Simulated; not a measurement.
The cell is an 8-atom cell of LaF3 (P6_3/mmc) from a materials database; cell and atoms were relaxed with r2SCAN. The symmetry is P6_3/mmc (No. 194, hexagonal); a = 4.159 Å, c = 7.341 Å in the conventional setting, 13.74 Å³ an atom. La is surrounded by 11 F at 2.40–2.71 Å; F is surrounded by 4 La at 2.42–2.71 Å and 1 F at 2.50 Å; F is surrounded by 3 La at 2.40 Å.

```
La F
1.0
     4.15867    0.00000    0.00000
    -2.07933    3.60151    0.00000
     0.00000    0.00000    7.34089
La F
2 6
Cartesian
  2.0793 1.2005 5.5057
  0.0000 2.4010 1.8352
  0.0000 2.4010 6.7533
  2.0793 1.2005 3.0829
  0.0000 0.0000 1.8352
  0.0000 0.0000 5.5057
  0.0000 2.4010 4.2580
  2.0793 1.2005 0.5876
```

The questions ask for values computed with an electronic-structure code on this geometry. Calculated for a static, non-magnetic cell.

Given (12×12×4 mesh): With r2SCAN the valence top lies at Γ and the conduction bottom at K–Γ (0.06 of the way from K), 6.76 eV higher; the smallest vertical gap, at Γ, is 6.84 eV. A second conduction valley, at H, lies only 5 meV higher, so their order isn't settled.

(1) Estimate the gap with LDA on 12×12×4.

(2) Estimate the gap with r2SCANh on 6×6×2.

(3) Estimate the gap with DDH-PBE0 on 6×6×2.

(4) Estimate the gap with PBE0 on 6×6×2.

(5) What are ε∞ and the Born charges with r2SCAN?

(6) Relaxed again with PBEsol, is the cell stable at the zone centre, and where do its optical modes lie?

Answers

(1) LDA gives an indirect gap of 5.88 eV, from Γ to K–Γ (0.06 of the way from K); the least direct gap is 5.97 eV at Γ. A second conduction valley, at H, lies only 6 meV higher, so their order isn't settled. The gap differs by -0.88 eV from r2SCAN's.

(2) r2SCANh gives an indirect gap of 8.41 eV, from Γ to H; the least direct gap is 8.49 eV at Γ. A second conduction valley, at K–Γ (0.06 of the way from K), lies only 3 meV higher, so their order isn't settled. The gap differs by +1.65 eV from r2SCAN's.

(3) DDH-PBE0 gives an indirect gap of 11.48 eV, from Γ to H; the least direct gap is 11.62 eV at Γ. The share of exact exchange is 0.341. The gap differs by +4.72 eV from r2SCAN's.

(4) With PBE0 the valence top lies at Γ and the conduction bottom at H, 10.23 eV higher; the smallest vertical gap, at Γ, is 10.29 eV. The gap differs by +3.47 eV from r2SCAN's.

(5) ε∞: 2.75 along x and y, 2.78 along z. Born charges, averaged over directions: La +4.16, F -1.42 to -1.37 e.

(6) All optical modes at Γ are real, from 65 to 447 cm⁻¹ without the longitudinal term; this says nothing of other wave vectors. With the long-range field the highest mode reaches 458 cm⁻¹.

Spin-orbit coupling is left out.

Where an edge lies off the special points, it is a point of the mesh or the k point where a search put PBE's edge or least direct gap, reused for the other functionals, whose own edges may lie a little apart.

The meshes of the hybrids are coarse, so their gaps aren't converged to the digits shown.

PBE's own run along the path (5.91 eV) came before the search for the edges and missed one, so it isn't listed.

Cost: 12 timed runs behind this took 6.1 to 94 s of wall time each (median 33 s), on 2 threads of AMD EPYC 7R13 (Zen 3), plus one NVIDIA H100 GPU for 3 of the runs. For example: LDA single point (8 atoms), 6.1 s on 2 threads; r2SCAN single point (8 atoms), 13 s on 2 threads; PBEsol relaxation (8 atoms), 14 s on 2 threads; r2SCAN relaxation (8 atoms), 24 s on 2 threads; PBE0 single point (8 atoms), 41 s on one NVIDIA H100 GPU, with 2 threads; PBEsol phonon run, 90 s on 2 threads. Launch command of the longest: `dft run input.yaml --threads 2 --pin off --max-ram 20275MiB --backend cpu --events-out ev --progress --plain --runs-dir out`. Each time covers all that its run computed. The hosts were shared, and the program was a development build.
